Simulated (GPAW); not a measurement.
# TlBr (Pm-3m) in GPAW: notebook, part 2 of 2

GPAW 26.7.0.

## (6) One-shot levels of the hybrid HSE06, LDA

File run.py:

```python
import numpy as np
from ase.dft.bandgap import bandgap
from ase.io import read, write
from ase.units import GPa
from gpaw import GPAW, PW
from gpaw.hybrids import NonSelfConsistentHybridXCCalculator
from gpaw.hybrids.energy import non_self_consistent_energy

atoms = read('TlBr.xyz')

calc = GPAW(mode=PW(500),
            xc='LDA',
            kpts={'size': (3, 3, 3), 'gamma': True},
            occupations={'name': 'fermi-dirac', 'width': 0.05},
            nbands=21,
            convergence={'density': 1e-05, 'energy': 1e-05, 'bands': 17, 'eigenstates': 1e-07},
            symmetry={'point_group': False},
            maxiter=150,
            txt='gpaw.txt')
atoms.calc = calc
energy = atoms.get_potential_energy()
forces = atoms.get_forces()
stress = atoms.get_stress()
calc.write('gs.gpw')
write('result.traj', atoms)
print(f'Energy: {energy:.6f} eV')
print('Forces (eV/A):')
print(forces.round(4))
print('Stress (GPa):', (stress / GPa).round(3))
print('Fermi level:', round(calc.get_fermi_level(), 4), 'eV')
print(f'Gap: {bandgap(calc)[0]:.4f} eV, direct: {bandgap(calc, direct=True)[0]:.4f} eV')

for xc in ['HSE06', 'YS-PBE0', 'B3LYP']:
    e = non_self_consistent_energy(calc, xc).sum()
    print(f'{xc} energy on these orbitals: {e:.6f} eV')
    nsc = NonSelfConsistentHybridXCCalculator.from_dft_calculation(
        calc.dft, xc, log=f'levels-{xc}.txt')
    dft_skn, hyb_skn = nsc.calculate(calc.dft.ibzwfs, 0, 17)
    np.savetxt(f'levels-{xc}.dat', hyb_skn.reshape((-1, hyb_skn.shape[-1])), fmt='%.4f')
```

File TlBr.xyz:

```xyz
2
Lattice="3.9800000000 0.0000000000 0.0000000000 0.0000000000 3.9800000000 0.0000000000 0.0000000000 0.0000000000 3.9800000000" Properties=species:S:1:pos:R:3 pbc="T T T"
Tl     0.0000000000      0.0000000000      0.0000000000
Br     1.9900000000      1.9900000000      1.9900000000
```

Potentials or basis: the program's PAW data sets (release 1.2.1) made for this functional, pw.

Started as:

```bash
$ OMP_NUM_THREADS=1 python run.py
```

gpaw.txt:

```text
__  _  _
 | _ |_)|_||  |
 |__||  | ||/\| - 26.7.0

Input parameters:
  mode=PW(ecut=500.0),
  convergence={'density': 1e-05, 'energy': 1e-05, 'bands': 17, 'eigenstates': 1e-07},
  kpts=MonkhorstPack(size=(3, 3, 3), gamma=True),
  maxiter=150,
  nbands=21,
  occupations=Occupations(name='fermi-dirac', width=0.05),
  symmetry=Symmetry(point_group=False),
  xc=XC(name='LDA')

Diagonalizing LCAO Hamiltonian
Converting LCAO to pw mode
   .---------.
  /|         |
 * |         |
 | |   Br    |
 | |         |
 | .---------.
 |/         /
 Tl--------*

Atoms  # Å, Bohr magnetons
|   | symbol |        x |        y |        z |    initial magnetic moments |
|---|--------|----------|----------|----------|-----------------------------|
| 0 |     Tl | 0.000000 | 0.000000 | 0.000000 | ( 0.0000,  0.0000,  0.0000) |
| 1 |     Br | 1.990000 | 1.990000 | 1.990000 | ( 0.0000,  0.0000,  0.0000) |

Unit cell  # Å
| periodic |        x |        y |        z |  lengths |    angles |
|----------|----------|----------|----------|----------|-----------|
|      yes | 3.980000 | 0.000000 | 0.000000 | 3.980000 | 90.000000 |
|      yes | 0.000000 | 3.980000 | 0.000000 | 3.980000 | 90.000000 |
|      yes | 0.000000 | 0.000000 | 3.980000 | 3.980000 | 90.000000 |

Number of symmetries: 1
Symmetry operations  # r_c * U_cc + t_c -> r_c
|   | kind |            matrix            |
|---|------|------------------------------|
| 0 |  E   |  1, 0, 0,  0, 1, 0,  0, 0, 1 |

BZ-sampling:
  Number of BZ points: 27
  Number of IBZ points: 14

  Monkhorst-Pack size: [3, 3, 3]
  Monkhorst-Pack shift: [0, 0, 0]

K-points  # in reciprocal-cell coordinates
|     |                                coordinates |     weight |
|-----|--------------------------------------------|------------|
|   0 | (  0.00000000,   0.00000000,   0.00000000) | 0.03703704 |
|   1 | (  0.00000000,   0.00000000,   0.33333333) | 0.07407407 |
|   2 | (  0.00000000,   0.33333333,  -0.33333333) | 0.07407407 |
|   3 | (  0.00000000,   0.33333333,   0.00000000) | 0.07407407 |
|   4 | (  0.00000000,   0.33333333,   0.33333333) | 0.07407407 |
|   5 | (  0.33333333,  -0.33333333,  -0.33333333) | 0.07407407 |
|   6 | (  0.33333333,  -0.33333333,   0.00000000) | 0.07407407 |
|   7 | (  0.33333333,  -0.33333333,   0.33333333) | 0.07407407 |
|   8 | (  0.33333333,   0.00000000,  -0.33333333) | 0.07407407 |
|   9 | (  0.33333333,   0.00000000,   0.00000000) | 0.07407407 |
| ... |                                            |            |
|  13 | (  0.33333333,   0.33333333,   0.33333333) | 0.07407407 |

Plane wave coefficients: 1614
Cutoff: 500.0 eV

Spin-components: 1 (collinear spins)
Bands:           21
Projectors:      11
Spin-degeneracy: 2
Datatype:        complex128

Parallelization:
  kpt:    1
  domain: 1
  band:   1

Density:
  Valence electrons: 20.0
  Components: 1
  Grid points: [21 21 21]
  Charge: 0.0  # |e|

Potential:
  Grid points: [21 21 21]

species:
  Tl:
    name:    Thallium
    Z:       81.0
    valence: 13
    core:    68
    charge:  0.0  # [|e|]
    compensation charges:
      type: gauss
      rc: 0.38  # [Å]
      lmax: 2
    cutoffs:
      filter: 2.11  # [Å]
      core: 2.55  # [Å]
    projectors
    | kind |    occ | energy [eV] | rcut [Å] |
    |------|--------|-------------|----------|
    |   6s |  2.000 |      -9.777 |    1.212 |
    |   6p |  1.000 |      -2.584 |    1.270 |
    |   5d | 10.000 |     -15.654 |    1.191 |
    |    s |        |      17.435 |    1.212 |
    |    p |        |      24.627 |    1.270 |
    |    d |        |      11.557 |    1.191 |

    Using partial waves for Tl as LCAO basis

  Br:
    name:    Bromine
    Z:       35.0
    valence: 7
    core:    28
    charge:  0.0  # [|e|]
    compensation charges:
      type: gauss
      rc: 0.35  # [Å]
      lmax: 2
    cutoffs:
      filter: 1.98  # [Å]
      core: 2.38  # [Å]
    projectors
    | kind |    occ | energy [eV] | rcut [Å] |
    |------|--------|-------------|----------|
    |   4s |  2.000 |     -20.306 |    1.111 |
    |   4p |  5.000 |      -8.003 |    1.111 |
    |    s |        |       6.906 |    1.111 |
    |    p |        |      19.208 |    1.111 |
    |    d |        |       0.000 |    1.111 |

    Using partial waves for Br as LCAO basis

Reference energy: -620560.381906  # eV

eigensolver:
  PPCG
  Converge bands: 17
  niter=2

density mixing:
  MSR1-Mixer
  Pratt-step length: 0.05
  Maximum mixing coefficient: 0.75
  Old densities: 10
  SVD Regularization: 0.005
  Good broyden scale: 1.0
  Trust region scale: 1.0
  Backstep threshold: 4.0
  History deletion threshold: 6.0
  Fourier metric: weight=20.0, sigma=0.015

occupation numbers:
  Fermi-Dirac:
    width: 0.0500  # eV

poisson solver:
  ecut: 4000.0  # eV

xc functional:
  name: None

convergence criteria:
- Maximum integral of absolute [dens]ity change: 1e-05 electrons / valence electron
- Maximum [total energy] change in last 3 cyles: 1e-05 eV / valence electron
- Maximum integral of absolute [eigenst]ate change: 1e-07 eV^2 / valence electron
maximum number of iterations: 150

SCF iterations
|iter     | |      energy | eigst |  dens |
|---------|-|-------------|-------|-------|
|iter:   1| |   -6.975490 | +2.05 |       |
|iter:   2| |   -6.927799 | +0.66 | -1.39 |
|iter:   3| |   -6.750862 | -0.71 | -1.43 |
|iter:   4| |   -6.748571 | -2.57 | -1.98 |
|iter:   5| |   -6.748300 | -4.20 | -2.42 |
|iter:   6| |   -6.748306 | -5.52 | -3.31 |
|iter:   7| |   -6.748307c| -6.56 | -3.82 |
|iter:   8| |   -6.748307c| -7.28c| -4.80 |
|iter:   9| |   -6.748307c| -7.61c| -5.42c|

Converged in 9 steps
Energy contributions relative to reference atoms: (reference = -620560.381906)

Energy contributions:
  Kinetic:           6.983581
  Coulomb:          -8.040718
  Zero:              0.030215
  External:          0.000000
  Xc:               -5.721385
  Entropy:          -0.000000
  Spinorbit:         0.000000
  ----------------------------
  Free energy:      -6.748307
  Extrapolated:     -6.748307

dipole moment: (-16.539168, -16.539168, -16.539168)  # |e|*Ang

Fermi level: 3.893
Eigenvalues  # (at kpt = [0.000, 0.000, 0.000])
| band index |      eig [eV] | occ [0-2] |
|------------|---------------|-----------|
|          0 |       -10.964 |     2.000 |
|        ... |               |           |
|          2 |        -7.237 |     2.000 |
|          3 |        -7.061 |     2.000 |
|          4 |        -7.061 |     2.000 |
|          5 |        -7.061 |     2.000 |
|          6 |        -1.957 |     2.000 |
|          7 |         1.502 |     2.000 |
[... 8 lines left out ...]
|         16 |        16.246 |     0.000 |
|         17 |        16.246 |     0.000 |
|        ... |               |           |
|         20 |        17.928 |     0.000 |

Gap: 3.480 eV
Transition (v -> c):
  (s=0, k=1, n=9, [0.00, 0.00, 0.33]) -> (s=0, k=1, n=10, [0.00, 0.00, 0.33])
No difference between direct/indirect transitions

Forces  # eV/Ang
|        x |        y |        z |
|----------|----------|----------|
| -0.00001 | -0.00001 | -0.00001 |  # Tl   0
|  0.00000 |  0.00000 |  0.00001 |  # Br   1

Stress tensor  # eV/Ang^3
|         x |         y |         z |
|-----------|-----------|-----------|
|  0.020098 | -0.000000 |  0.000000 |
| -0.000000 |  0.020098 | -0.000000 |
|  0.000000 | -0.000000 |  0.020098 |

# Writing to gs.gpw (mode='')
```

levels-HSE06.txt:

```text
IBZ(<points: 14, symmetries: 1>)
Occupied bands: 10
Calculating eigenvalues:
  k-points: 14
  Bands: 0-16 (inclusive)
HSE06-eigenvalue shifts:
  min: -1.678 eV
  ave: -0.321 eV
  max: 1.172 eV
```

Run time: 3.1 min. Hardware: 1 thread of Arm Neoverse V1, shared host; peak memory 0.24 GiB.

What came out:

| Property | Result |
| --- | --- |
| Free energy | -6.7483 eV |
| Pressure | -3.2 GPa |
| Band gap on the k mesh | 3.48 eV, direct |
| Band gap of the one-shot hybrid | 4.36 eV |
| Direct band gap of the one-shot hybrid | 4.36 eV |

Band gaps from one-shot exact exchange on these states (eV): hse06 4.36, ys_pbe0 4.70, b3lyp 4.89

Caveat: the k mesh is coarse (spacing up to 0.53 Å⁻¹), so the values aren't converged; the cutoff is short for stress and forces, so pressures can be off by a GPa or more; energy and the plain gap are those of the semilocal run; the hybrids' values are one shot on its orbitals and mesh; spin-orbit coupling is left out, which as a rule narrows the gap of such compounds by several tenths of an eV; an odd mesh through Γ misses points on the zone boundary, where band edges often lie.

## (7) The runs side by side

```csv
task,level,potentials or basis,spin,k mesh,cutoff (eV),band path,band points,spin axis theta (degrees),spin axis phi (degrees),eigensolver,mesh quality,gap on the mesh (eV),pressure (GPa)
equation of state,PBE+D4,"GPAW PAW data sets (gpaw-data 1.2.1), pw",off,6 × 6 × 6,600,-,-,-,-,-,not flagged,-,-
band structure,mBEEF,"GPAW PAW data sets (gpaw-data 1.2.1), pw","SOC, no magnetisation",6 × 6 × 6,600,"GXMGRX,MR",80,54.7,45,-,not flagged,1.51,1.8
equation of state,BLYP+D3,"PAW data sets generated in the run's folder for this functional, pw",off,6 × 6 × 6,600,-,-,-,-,davidson,not flagged,-,-
one-shot levels of the hybrid HSE06,LDA,"the program's PAW data sets (release 1.2.1) made for this functional, pw",off,3 × 3 × 3,500,-,-,-,-,-,coarse,3.48,-3.2
```

Alike in all rows: cell as given; smearing fermi-dirac 0.05 eV.

Caveats: some runs use coarse meshes; the energies scatter about the fit (some runs); spin-orbit coupling was added after a scalar SCF, so levels and gaps hold it while energy, forces, pressure and moments don't (some runs); this program's spin-orbit splittings come out too wide for heavy elements (some runs); the PAW data sets were made with another functional, which shifts forces and pressure a little (some runs); the cutoff is short for stress and forces, so pressures can be off by a GPa or more (some runs); energy and the plain gap are those of the semilocal run (some runs).

Absolute energies hang on the potentials; compare differences alone.
